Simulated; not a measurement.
# NaCl (Fm-3m): equation of state

How stiff is NaCl in PBE, and what volume does it want? The cell is scaled to several volumes.

All numbers are computed with an electronic-structure code; they aren't measurements. Logs are shortened: lines on timing, memory, paths and dates and some standing lists are left out, and cuts for length are marked.

### 1 Starting point

The structure is cubic, space group Fm-3m (No. 225). Conventional cell: a = 5.588 Å, b = 5.588 Å, c = 5.588 Å, α = 90.00°, β = 90.00°, γ = 90.00°. Cl (site symmetry m-3m) has 6 Na at 2.79 Å as nearest neighbours. Na (site symmetry m-3m) is surrounded by 6 Cl at 2.79 Å.

The cell is a database's computed one.

### 2 Single point, PBE, 20.50 Å³/atom (volume scaled by 0.94)

The input, input.yaml:

```yaml
crystal:
  lattice:
    - [0.0, 2.7370255149, 2.7370255149]
    - [2.7370255149, 0.0, 2.7370255149]
    - [2.7370255149, 2.7370255149, 0.0]
  atoms:
    - { symbol: Cl, position: [0.5, 0.5, 0.5] }
    - { symbol: Na, position: [0.0, 0.0, 0.0] }
hamiltonian:
  xc: pbe
  pseudopotentials: { kind: paw }
kpoints:
  mp_grid: { grid: [8, 8, 8] }
scf:
  occupations: { method: fermi_dirac, width: 0.05 }
output:
  forces: true
  stress: true
  eigenvalues: true
```

Potentials or basis: built-in PAW.

Command:

```sh
> dft run input.yaml --threads 2 --pin off --max-ram 5120MiB --backend cpu --events-out ev --progress --plain --runs-dir out
```

Log:

```text
Warning: RAYON_NUM_THREADS=2 ignored (pool sized by the plan → 2); use --threads N
Engine: dft, x86_64-unknown-linux-gnu
Pseudopotentials: kind: paw
Pseudopotential: Cl, paw, valence charge 7, recommended cutoff 420 eV (normal), Cl.paw
Pseudopotential: Na, paw, valence charge 9, recommended cutoff 420 eV (normal), Na.paw
Functional definition: PBE
  parameter kappa = 0.804
  parameter beta = 0.06672455060314922
  exchange = pbe_x(kappa = kappa, mu = beta*pi^2/3)
  correlation = pbe_c(beta = beta)
Crystal: 2 atoms, lattice volume = 41.008 Å³
Basis set: ecut = 420 eV, 821 PW (Γ), exchange–correlation on 54×54×54 points (8 copies of the dense FFT grid, shifted against one another)
Bands: 12, of which v1, the nominal top of the filled ones, is band 8 counted from 1 (7 counted from 0)
Symmetry: 48 space group operations
Space group: Fm-3m (ITA 225), of the structure as read, at distance tolerance 3.4e-5 Å
k-points: 29 of 512
Non-local potential: Cl, projectors of the file, l = 0: 2, l = 1: 2, l = 2: 2
Non-local potential: Na, projectors of the file, l = 0: 3, l = 1: 2, l = 2: 1
PAW form: soft (Blöchl's): semilocal exchange-correlation on the pseudo side does not see the compensation charge
PAW one-centre angular grid: Cl, 110 points (default); XC on 64 Gauss nodes
PAW one-centre angular grid: Na, 110 points (default); XC on 64 Gauss nodes
Initial density: superposition of atomic densities (neutral atoms: chi_scale 0, normalization atom), corrected by the library's trained network
Initial wavefunctions: pseudopotential atomic-orbital guess
Functional: x = pbe(κ = 0.804, μ = 0.2195149727645171), c = pbe(β = 0.06672455060314922)
SCF iter   1: F=—  HF=-2569.501318 eV  |F-HF|=—  |Δ(HF+E_count)|=         —  Δρ=1.07e-3  dr2=6.37e-4  ethr=1.77e-3  ⟨swp⟩=5.8  Hψ=2041  notcnv=0
preconditioner: auto → none  [insulator: Δε(μ)=5.474 eV  Ē_g=21.236 eV  σ=0.050 eV  W_gap=1.00  n_scr=14 (ndim 8)  ℏωp=21.7 eV  f_vac=0.012  D(μ)=0.00/eV (n_scr^D=0)  ε∞_Penn≈2.0]
SCF iter   2: F=—  HF=-2569.501592 eV  |F-HF|=—  |Δ(HF+E_count)|=   2.74e-4  Δρ=1.25e-3  dr2=9.71e-4  ethr=3.98e-6  ⟨swp⟩=2.3  Hψ=806  notcnv=0
SCF iter   3: F=—  HF=-2569.501339 eV  |F-HF|=—  |Δ(HF+E_count)|=   2.53e-4  Δρ=6.48e-4  dr2=2.75e-4  ethr=3.98e-6  ⟨swp⟩=2.0  Hψ=398  notcnv=0
SCF iter   4: F=—  HF=-2569.501255 eV  |F-HF|=—  |Δ(HF+E_count)|=   8.38e-5  Δρ=2.45e-4  dr2=3.99e-5  ethr=1.72e-6  ⟨swp⟩=2.1  Hψ=407  notcnv=0
SCF iter   5: F=—  HF=-2569.501247 eV  |F-HF|=—  |Δ(HF+E_count)|=   8.28e-6  Δρ=4.82e-5  dr2=1.48e-6  ethr=2.49e-7  ⟨swp⟩=2.0  Hψ=448  notcnv=0
SCF iter   6: F=—  HF=-2569.501247 eV  |F-HF|=—  |Δ(HF+E_count)|=   3.37e-7  Δρ=2.30e-5  dr2=3.45e-7  ethr=9.27e-9  ⟨swp⟩=2.0  Hψ=454  notcnv=0
SCF iter   7: F=-2569.501247 eV  HF=-2569.501247 eV  |F-HF|=6.98e-9  |Δ(HF+E_count)|=   1.10e-7  Δρ=4.01e-6  dr2=9.68e-9  ethr=6.25e-10  ⟨swp⟩=4.5  Hψ=1187  notcnv=0
SCF 1 converged in 7 iterations: F = -2569.501247 eV  dr2 = 9.68e-9
SCF converged after 7 iterations
Free energy (F): -2569.501247 eV
Harris-Foulkes:  -2569.501247 eV  (|F-HF|=6.98e-9)
Internal energy: -2569.501247 eV  (E = F + TS)
E sigma→0 (E₀):  -2569.501247 eV
Fermi energy:    4.632662 eV
--- Per-component energies (eV) ---
  E_band       = -222.899392
  E_kinetic    = 284.147156
  E_local      = -1485.487463  (includes V_loc(G=0)·N_el)
  E_nonlocal   = 143.775287
  E_hartree    = 522.675444
  E_xc         = -147.519193
  E_vxc        = -173.969632  (∫ρ·V_xc dr)
  E_paw        = -922.558862  (= ΣΔE_a)
  E_vpaw       = -36.717305  (= ΣTr[D̂ρ^β])
  E_aug_tail   = 0.000064  (compensation charges beyond the density's cutoff)
  E_ewald      = -964.533680
  E_smearing   = -0.000000  (= −TS)
  E_closure    = -0.000000  (closes the sum)
  Σ components = -2569.501247   (vs F -2569.501247, Δ=0.00e0)
--- Forces (eV/Å), atoms counted from 1 ---
  atom   1  Cl     0.00000000    -0.00000000     0.00000000
  atom   2  Na    -0.00000000     0.00000000    -0.00000000
  max |Σ_I F_I| component: 2.50e-30 eV/Å
--- Stress (GPa, compression-positive) ---
        3.712034      -0.000000       0.000000
       -0.000000       3.712034      -0.000000
        0.000000      -0.000000       3.712034
  P = ⅓ Tr σ = 3.7120 GPa (37.120 kbar)
--- Band table (eV; the first three rows and the last of 29) ---
  k-point 0: bands = ["-46.9253", "-18.8383", "-18.8383", "-18.8383", "-11.0470", "1.8281", "1.8281", "1.8281", "7.3045", "12.9301", "12.9301", "12.9301"]
  k-point 1: bands = ["-46.9251", "-18.8449", "-18.8387", "-18.8387", "-10.9869", "1.4064", "1.7788", "1.7788", "7.8360", "12.4269", "13.1425", "13.1425"]
  k-point 2: bands = ["-46.9247", "-18.8608", "-18.8397", "-18.8397", "-10.8369", "0.5739", "1.6641", "1.6641", "8.8013", "12.0199", "13.2905", "13.2905"]
  k-point 28: bands = ["-46.9236", "-18.8589", "-18.8589", "-18.8536", "-10.5349", "0.4556", "0.4556", "0.9523", "10.9890", "11.7197", "11.7197", "13.5796"]
```

Wall time 0.44 s (2 threads of Intel Xeon 6975P-C (Granite Rapids), shared host); peak memory 0.31 GiB.

Results:

```yaml
Free_energy: -2569.5012 eV
Pressure: 3.7 GPa
Band_gap_on_the_k_mesh: 5.48 eV, direct
```

### 3 Single point, PBE, 20.94 Å³/atom (volume scaled by 0.96)

input.yaml: that of step 2 with these lines changed.

```diff
@@ -2,5 +2,5 @@
   lattice:
-    - [0.0, 2.7370255149, 2.7370255149]
-    - [2.7370255149, 0.0, 2.7370255149]
-    - [2.7370255149, 2.7370255149, 0.0]
+    - [0.0, 2.7563009776, 2.7563009776]
+    - [2.7563009776, 0.0, 2.7563009776]
+    - [2.7563009776, 2.7563009776, 0.0]
   atoms:
```

Potentials or basis: built-in PAW.

Command:

```sh
> dft run input.yaml --threads 2 --pin off --max-ram 5120MiB --backend cpu --events-out ev --progress --plain --runs-dir out
```

Log:

```text
Warning: RAYON_NUM_THREADS=2 ignored (pool sized by the plan → 2); use --threads N
[... 9 set-up lines as earlier in the session ...]
Crystal: 2 atoms, lattice volume = 41.880 Å³
Basis set: ecut = 420 eV, 869 PW (Γ), exchange–correlation on 54×54×54 points (8 copies of the dense FFT grid, shifted against one another)
Bands: 12, of which v1, the nominal top of the filled ones, is band 8 counted from 1 (7 counted from 0)
[... 1 set-up line as earlier in the session ...]
Space group: Fm-3m (ITA 225), of the structure as read, at distance tolerance 3.5e-5 Å
k-points: 29 of 512
[... 8 set-up lines as earlier in the session ...]
SCF iter   1: F=—  HF=-2569.519326 eV  |F-HF|=—  |Δ(HF+E_count)|=         —  Δρ=1.03e-3  dr2=6.10e-4  ethr=1.77e-3  ⟨swp⟩=5.8  Hψ=2042  notcnv=0
preconditioner: auto → none  [insulator: Δε(μ)=5.383 eV  Ē_g=21.163 eV  σ=0.050 eV  W_gap=1.00  n_scr=14 (ndim 8)  ℏωp=21.5 eV  f_vac=0.017  D(μ)=0.00/eV (n_scr^D=0)  ε∞_Penn≈2.0]
SCF iter   2: F=—  HF=-2569.519548 eV  |F-HF|=—  |Δ(HF+E_count)|=   2.22e-4  Δρ=1.18e-3  dr2=8.91e-4  ethr=3.81e-6  ⟨swp⟩=2.1  Hψ=786  notcnv=0
SCF iter   3: F=—  HF=-2569.519313 eV  |F-HF|=—  |Δ(HF+E_count)|=   2.35e-4  Δρ=6.06e-4  dr2=2.45e-4  ethr=3.81e-6  ⟨swp⟩=2.0  Hψ=404  notcnv=0
SCF iter   4: F=—  HF=-2569.519238 eV  |F-HF|=—  |Δ(HF+E_count)|=   7.48e-5  Δρ=2.32e-4  dr2=3.64e-5  ethr=1.53e-6  ⟨swp⟩=2.1  Hψ=410  notcnv=0
SCF iter   5: F=—  HF=-2569.519238 eV  |F-HF|=—  |Δ(HF+E_count)|=   3.14e-7  Δρ=4.90e-5  dr2=1.58e-6  ethr=2.27e-7  ⟨swp⟩=2.0  Hψ=447  notcnv=0
SCF iter   6: F=—  HF=-2569.519238 eV  |F-HF|=—  |Δ(HF+E_count)|=   3.82e-7  Δρ=2.09e-5  dr2=2.87e-7  ethr=9.87e-9  ⟨swp⟩=2.1  Hψ=433  notcnv=0
SCF iter   7: F=-2569.519238 eV  HF=-2569.519238 eV  |F-HF|=1.96e-8  |Δ(HF+E_count)|=   8.52e-8  Δρ=6.47e-6  dr2=2.73e-8  ethr=6.25e-10  ⟨swp⟩=4.1  Hψ=1062  notcnv=0
SCF 1 converged in 7 iterations: F = -2569.519238 eV  dr2 = 2.73e-8
SCF converged after 7 iterations
Free energy (F): -2569.519238 eV
Harris-Foulkes:  -2569.519238 eV  (|F-HF|=1.96e-8)
Internal energy: -2569.519238 eV  (E = F + TS)
E sigma→0 (E₀):  -2569.519238 eV
Fermi energy:    4.411148 eV
--- Per-component energies (eV) ---
  E_band       = -225.743703
  E_kinetic    = 283.884073
  E_local      = -1495.945483  (includes V_loc(G=0)·N_el)
  E_nonlocal   = 143.724682
  E_hartree    = 526.574664
  E_xc         = -147.413610
  E_vxc        = -173.825129  (∫ρ·V_xc dr)
  E_paw        = -922.555166  (= ΣΔE_a)
  E_vpaw       = -36.733660  (= ΣTr[D̂ρ^β])
  E_aug_tail   = 0.000070  (compensation charges beyond the density's cutoff)
  E_ewald      = -957.788468
  E_smearing   = -0.000000  (= −TS)
  E_closure    = -0.000000  (closes the sum)
  Σ components = -2569.519238   (vs F -2569.519238, Δ=0.00e0)
--- Forces (eV/Å), atoms counted from 1 ---
  atom   1  Cl     0.00000000    -0.00000000     0.00000000
  atom   2  Na    -0.00000000     0.00000000    -0.00000000
  max |Σ_I F_I| component: 8.05e-30 eV/Å
--- Stress (GPa, compression-positive) ---
        2.910947       0.000000       0.000000
       -0.000000       2.910947      -0.000000
        0.000000       0.000000       2.910947
  P = ⅓ Tr σ = 2.9109 GPa (29.109 kbar)
--- Band table (eV; the first three rows and the last of 29) ---
  k-point 0: bands = ["-47.1364", "-19.0488", "-19.0488", "-19.0488", "-11.1697", "1.6505", "1.6505", "1.6505", "7.0358", "12.7390", "12.7390", "12.7390"]
  k-point 1: bands = ["-47.1362", "-19.0548", "-19.0492", "-19.0492", "-11.1130", "1.2419", "1.6034", "1.6034", "7.5589", "12.2321", "12.9458", "12.9458"]
  k-point 2: bands = ["-47.1358", "-19.0692", "-19.0502", "-19.0502", "-10.9718", "0.4354", "1.4937", "1.4937", "8.5293", "11.7907", "13.0783", "13.0783"]
  k-point 28: bands = ["-47.1348", "-19.0677", "-19.0677", "-19.0627", "-10.6865", "0.3242", "0.3242", "0.8056", "10.7266", "11.4924", "11.4924", "13.2988"]
```

Run time: 0.38 s. Hardware: 2 threads of Intel Xeon 6975P-C (Granite Rapids), shared host; peak memory 0.33 GiB.

Results:

* Free energy: -2569.5192 eV
* Pressure: 2.9 GPa
* Band gap on the k mesh: 5.39 eV, direct

### 4 Single point, PBE, 21.38 Å³/atom (volume scaled by 0.98)

input.yaml: that of step 3 with these lines changed.

```diff
@@ -2,5 +2,5 @@
   lattice:
-    - [0.0, 2.7563009776, 2.7563009776]
-    - [2.7563009776, 0.0, 2.7563009776]
-    - [2.7563009776, 2.7563009776, 0.0]
+    - [0.0, 2.7753105505, 2.7753105505]
+    - [2.7753105505, 0.0, 2.7753105505]
+    - [2.7753105505, 2.7753105505, 0.0]
   atoms:
```

Command:

```sh
> dft run input.yaml --threads 2 --pin off --max-ram 5120MiB --backend cpu --events-out ev --progress --plain --runs-dir out
```

Run time: 0.37 s. Hardware: 2 threads of Intel Xeon 6975P-C (Granite Rapids), shared host; peak memory 0.33 GiB.

Results (log left out):

* Free energy: -2569.5331 eV
* Pressure: 2.2 GPa
* Band gap on the k mesh: 5.30 eV, direct

### 5 Single point, PBE, 21.81 Å³/atom

input.yaml: that of step 4 with these lines changed.

```diff
@@ -2,5 +2,5 @@
   lattice:
-    - [0.0, 2.7753105505, 2.7753105505]
-    - [2.7753105505, 0.0, 2.7753105505]
-    - [2.7753105505, 2.7753105505, 0.0]
+    - [0.0, 2.7940632177, 2.7940632177]
+    - [2.7940632177, 0.0, 2.7940632177]
+    - [2.7940632177, 2.7940632177, 0.0]
   atoms:
@@ -19 +19,5 @@
   eigenvalues: true
+  write_density: true
+  write_potential: true
+  elf: true
+  volumetric_format: npy
```

Command:

```sh
> dft run input.yaml --threads 2 --pin off --max-ram 5120MiB --backend cpu --events-out ev --progress --plain --runs-dir out
```

Wall time 0.54 s (2 threads of Intel Xeon 6975P-C (Granite Rapids), shared host); peak memory 0.33 GiB.

It converged, with:

```yaml
Free_energy: -2569.5432 eV
Pressure: 1.5 GPa
Band_gap_on_the_k_mesh: 5.22 eV, direct
```

### 6 Single point, PBE, 22.25 Å³/atom (volume scaled by 1.02)

The input, input.yaml:

```yaml
crystal:
  lattice:
    - [0.0, 2.8125674869, 2.8125674869]
    - [2.8125674869, 0.0, 2.8125674869]
    - [2.8125674869, 2.8125674869, 0.0]
  atoms:
    - { symbol: Cl, position: [0.5, 0.5, 0.5] }
    - { symbol: Na, position: [0.0, 0.0, 0.0] }
hamiltonian:
  xc: pbe
  pseudopotentials: { kind: paw }
kpoints:
  mp_grid: { grid: [8, 8, 8] }
scf:
  occupations: { method: fermi_dirac, width: 0.05 }
output:
  forces: true
  stress: true
  eigenvalues: true
```

Potentials or basis: built-in PAW.

Command:

```sh
> dft run input.yaml --threads 2 --pin off --max-ram 5120MiB --backend cpu --events-out ev --progress --plain --runs-dir out
```

It took 0.51 s on 2 threads of Intel Xeon 6975P-C (Granite Rapids), shared host; peak memory 0.33 GiB.

It converged, with:

```yaml
Free_energy: -2569.5501 eV
Pressure: 1.0 GPa
Band_gap_on_the_k_mesh: 5.14 eV, direct
```

### 7 Single point, PBE, 22.69 Å³/atom (volume scaled by 1.04)

input.yaml: that of step 6 with these lines changed.

```diff
@@ -2,5 +2,5 @@
   lattice:
-    - [0.0, 2.8125674869, 2.8125674869]
-    - [2.8125674869, 0.0, 2.8125674869]
-    - [2.8125674869, 2.8125674869, 0.0]
+    - [0.0, 2.8308314239, 2.8308314239]
+    - [2.8308314239, 0.0, 2.8308314239]
+    - [2.8308314239, 2.8308314239, 0.0]
   atoms:
```

Command:

```sh
> dft run input.yaml --threads 2 --pin off --max-ram 5120MiB --backend cpu --events-out ev --progress --plain --runs-dir out
```

Wall time 0.37 s (2 threads of Intel Xeon 6975P-C (Granite Rapids), shared host); peak memory 0.33 GiB.

It converged, with:

```
Free energy            : -2569.5539 eV
Pressure               : 0.4 GPa
Band gap on the k mesh : 5.06 eV, direct
```

### 8 Single point, PBE, 23.12 Å³/atom (volume scaled by 1.06)

input.yaml: that of step 7 with these lines changed.

```diff
@@ -2,5 +2,5 @@
   lattice:
-    - [0.0, 2.8308314239, 2.8308314239]
-    - [2.8308314239, 0.0, 2.8308314239]
-    - [2.8308314239, 2.8308314239, 0.0]
+    - [0.0, 2.8488626834, 2.8488626834]
+    - [2.8488626834, 0.0, 2.8488626834]
+    - [2.8488626834, 2.8488626834, 0.0]
   atoms:
```

Command:

```sh
> dft run input.yaml --threads 2 --pin off --max-ram 5120MiB --backend cpu --events-out ev --progress --plain --runs-dir out
```

It took 0.41 s on 2 threads of Intel Xeon 6975P-C (Granite Rapids), shared host; peak memory 0.33 GiB.

The run converged. Its results:

```yaml
Free_energy: -2569.5550 eV
Pressure: 0.0 GPa
Band_gap_on_the_k_mesh: 4.99 eV, direct
```

### 9 Equation of state, PBE

Potentials or basis: built-in PAW.

No new run: the results of the series are fitted here.

What came out:

```
Equilibrium volume : 23.10 Å³/atom (rough: see the caveat)
Bulk modulus       : 24 GPa (rough)
```

Energy against volume, from the lowest point:
```tsv
volume (Å³/atom)	energy (meV/atom)
20.504	26.88
20.940	17.88
21.376	10.95
21.813	5.88
22.249	2.47
22.685	0.56
23.121	0.00
```

Caveat: the minimum lies near or beyond the end of the volumes run.
